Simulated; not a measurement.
CaTl3, a database entry at a rescaled volume

```yaml
crystal:
  lattice:
    - [4.78639, 0.00000, 0.00000]
    - [0.00000, 4.78639, 0.00000]
    - [0.00000, 0.00000, 4.78639]
  atoms:
    - { symbol: Ca, position: [0.00000, 0.00000, 0.00000] }
    - { symbol: Tl, position: [0.00000, 0.50000, 0.50000] }
    - { symbol: Tl, position: [0.50000, 0.00000, 0.50000] }
    - { symbol: Tl, position: [0.50000, 0.50000, 0.00000] }
```

Level: r2SCAN, no spin polarisation; 500 eV; 7×7×7 Γ-centred mesh; fermi-dirac occupations (width 0.1 eV); the program, fixed geometry.

What happens at the Fermi level?

It is a metal, with about 2.5 states/eV a cell as the mean within 0.25 eV of the Fermi level, mostly Tl p (75 %) and Tl s (13 %).

Is it stable against the elements?

-0.28 eV an atom against the elements' usual phases (free molecules for gases, crystals otherwise, with no correction for O₂ or N₂), so it is bound against them; other compounds may still compete. Relaxing would lower it.

What do density and ELF say about some of the short contacts?

Ca–Tl at 3.38 Å: least valence density 0.08 e/Å³ and ELF 0.06 there. Tl–Tl at 3.38 Å: least valence density 0.14 e/Å³ and ELF 0.21 there. These are pseudo-fields; inside the PAW spheres they differ from the all-electron ones.

How is the charge shared?

Bader charges in e: Ca +1.35, Tl -0.45. In the mean Ca gives up most and Tl takes most.

Origin: a database entry at a rescaled volume.

Run time: the run behind this (4 atoms in its input) took 17 s (wall time) on one thread (processor not recorded). The program was a development build.
